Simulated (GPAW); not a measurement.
Runs of GPAW 26.7.0 on ZnO (zincite). The structure is hexagonal, space group P6_3mc (No. 186). Conventional cell: a = 3.249 Å, b = 3.249 Å, c = 5.206 Å, α = 90.00°, β = 90.00°, γ = 120.00°. Zn (site symmetry 3m) is surrounded by 4 O at 1.97 to 1.98 Å. O (site symmetry 3m) is surrounded by 4 Zn at 1.97 to 1.98 Å. 

```tsv
task	level	potentials or basis	cell	k mesh	cutoff (eV)	smearing	maxiter	band path	band points	optimizer	fmax	gap on the mesh (eV)	pressure (GPa)	largest force (eV/Å)
band structure	vdW-DF	GPAW PAW data sets (gpaw-data 1.2.1), pw	as given	6 × 6 × 3	800	fermi-dirac 0.05 eV	150	GMKGALHA,LM,KH	100	-	-	(b)	-	0.09
band structure	BP86	PAW data sets generated in the run's folder for this functional, pw	as given	6 × 6 × 3	800	fermi-dirac 0.05 eV	150	GMKGALHA,LM,KH	60	-	-	0.81	3.6	(c)
relaxation of cell and atoms	TASK	GPAW PAW data sets (gpaw-data 1.2.1), pw	relaxed	6 × 6 × 3	800	fermi-dirac 0.05 eV	150	-	-	LBFGS	0.01 eV/Å	(a)	-0.1	-
dielectric tensor	LDA	the program's PAW data sets (release 1.2.1) made for this functional, pw	as given	8 × 8 × 4	600	fermi-dirac 0.001 eV	150	-	-	-	-	0.73	-	-
single point	LDA	the program's PAW data sets (release 1.2.1) made for this functional, pw	as given	8 × 8 × 4	600	fermi-dirac 0.05 eV	120	-	-	-	-	0.73	-12.3	0.05
```

Alike in all rows: no spin polarisation.

Question: Estimate the missing entries.

Answer: (a) 1.99; (b) 1.09; (c) 0.07.

Caveats: the PAW data sets were made with another functional, which shifts forces and pressure a little (some runs); the real-space grid changes only in steps as the cell moves (some runs); the dielectric constant isn't converged in the k mesh (some runs); the long-wavelength limit can be off by several per cent where d states take part (some runs); an odd mesh through Γ misses points on the zone boundary, where band edges often lie (some runs); the cutoff is short for stress and forces, so pressures can be off by a GPa or more (some runs).

Runs at the PBE level aren't shown here.

Run times: 5 timed runs behind this (inputs of 4 atoms) took 25 s to 11 min of wall time each (median 1.7 min), on one thread of Arm Neoverse V2 or Intel Xeon Platinum 8488C (Sapphire Rapids). For example: LDA single point, 25 s; BP86 band structure, 74 s; vdW-DF band structure, 1.7 min; TASK cell relaxation, 11 min. Each time covers all that its run computed. The hosts were shared with other jobs, which can slow a run.
